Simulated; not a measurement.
This is a single-point calculation with a plane-wave code on ZnCdSe2 from a database of computed structures; the level of theory is HSE06. The cell was relaxed with r2SCAN and then strained, so it isn't that functional's minimum.

```yaml
crystal:
  lattice:
    - [4.1498434415, 0.0, 0.0]
    - [0.0, 4.1498434415, 0.0]
    - [0.0, 0.0, 5.9569182284]
  atoms:
    - { symbol: Zn, position: [0.5, 0.5, 0.5] }
    - { symbol: Cd, position: [0.0, 0.0, 0.0] }
    - { symbol: Se, position: [0.0, 0.5, 0.7262189734] }
    - { symbol: Se, position: [0.5, 0.0, 0.2737810266] }
kpoints:
  mp_grid: { grid: [4, 4, 4] }
  band_path:
    path:
      - [0.0, 0.0, 0.0]
      - [0.0, 0.5, 0.0]
      - [0.5, 0.5, 0.0]
      - [0.0, 0.0, 0.5]
      - [0.0, 0.5, 0.5]
      - [0.5, 0.5, 0.5]
    npoints: 1
hamiltonian:
  xc: hse06
scf:
  occupations: { method: fixed }
  n_extra_bands: 5
output:
  forces: true
  stress: true
  eigenvalues: true
```

Some lines of the output have been replaced by numbered gaps.
```
scf.n_extra_bands = 5 over 32 filled bands (N_el = 64.0): the run solves 37 bands
Functional definition: HSE06
  parameter a = 0.25
  parameter omega = 0.11/bohr
  exchange = pbe_x - a*pbe_x_sr(omega) + a*exact_x_sr(omega)
  correlation = pbe_c
Crystal: 4 atoms, lattice volume = 102.585 Å³
Basis set: ecut = 420 eV, 1971 PW (Γ)
[1]
Exchange kernel: α = 0.2500, screened, ω = 0.2079 Å⁻¹, Wigner–Seitz truncation, v(0) = 1040.7710 eV·Å³, q-mesh 4×4×4
hybrid outer 1: dexx = +2.327e-2 eV, tail = 1.53e-4 eV
hybrid outer 2: dexx = +1.816e-6 eV, tail = 7.20e-8 eV, Δε = 4.04e-3 eV, ΔF = 6.30e-3 eV/Å
hybrid outer 3: dexx = +7.941e-10 eV, tail = 9.63e-10 eV, Δε = 1.60e-4 eV, ΔF = 5.09e-5 eV/Å
Free energy (F): -22521.233531 eV
[2]
--- Forces (eV/Å), atoms counted from 1 ---
  atom   1  Zn      0.00000      0.00000      0.00000
  atom   2  Cd      0.00000      0.00000      0.00000
  atom   3  Se      0.00000      0.00000      0.08827
  atom   4  Se      0.00000      0.00000    -0.08827
--- Stress (GPa, compression-positive) ---
        0.820041       0.000000       0.000000
        0.000000       0.820041       0.000000
        0.000000       0.000000       0.495753
  P = ⅓ Tr σ = 0.7119 GPa (7.119 kbar)
--- Band table (eV; the first three rows and the last of 18) ---
[3]
```

The rows of the band table are 0: (0, 0, 0) = Γ, 1: (0, 0, 1/4), 2: (0, 0, -1/2) = Z, 17: (-1/2, -1/2, -1/2) = A.

**Question.** What stood in the gaps? They hold the Fermi energy and the band table, the symmetry found.

**Answer.**
```
[1]
Symmetry: 8 space group operations
Space group: P-4m2 (ITA 115)
[2]
Fermi energy:    6.491352 eV
[3]
  k-point 0: bands = […, 1.7396, 4.3267, 4.3267, 6.3362, 6.4914, 6.4914, 8.2985, 10.5036, 11.0846, 13.4556, …]
  k-point 1: bands = […, 2.2950, 4.5591, 4.5591, 5.1695, 6.1244, 6.1244, 9.5681, 10.7424, 11.2443, 12.7532, …]
  k-point 2: bands = […, 3.5498, 3.6224, 4.9764, 4.9764, 5.5840, 5.5840, 10.8607, 11.1127, 11.5836, 11.6701, …]
  k-point 17: bands = […, 1.4559, 2.5332, 3.6812, 3.9157, 3.9818, 3.9818, 12.6805, 12.6805, 12.6949, 13.1120, …]
```
Only the leading digits can be foreseen; the rest is this run's record.

With HSE06 the gap is 1.81 eV and direct, at Γ. The gap is the least over the mesh and the extra points. The mean pressure at these positions is +0.7 GPa, compression counted positive. (The program warns that its thresholds are loose for a hybrid's stress.) The largest force is 0.09 eV/Å.

Run as `dft run input.yaml --threads 4 --pin off --max-ram 4608MiB --backend cpu --events-out ev --progress --plain --runs-dir out`. Wall time 3.3 min on 4 threads of Intel(R) Xeon(R) Processor @ 2.50GHz (Skylake/Cascade Lake) (shared host); peak host memory 2.3 GiB.

Calculated for a static, non-magnetic cell.

Spin-orbit coupling is left out.

The meshes of the hybrids are coarse, so their gaps aren't converged to the digits shown.
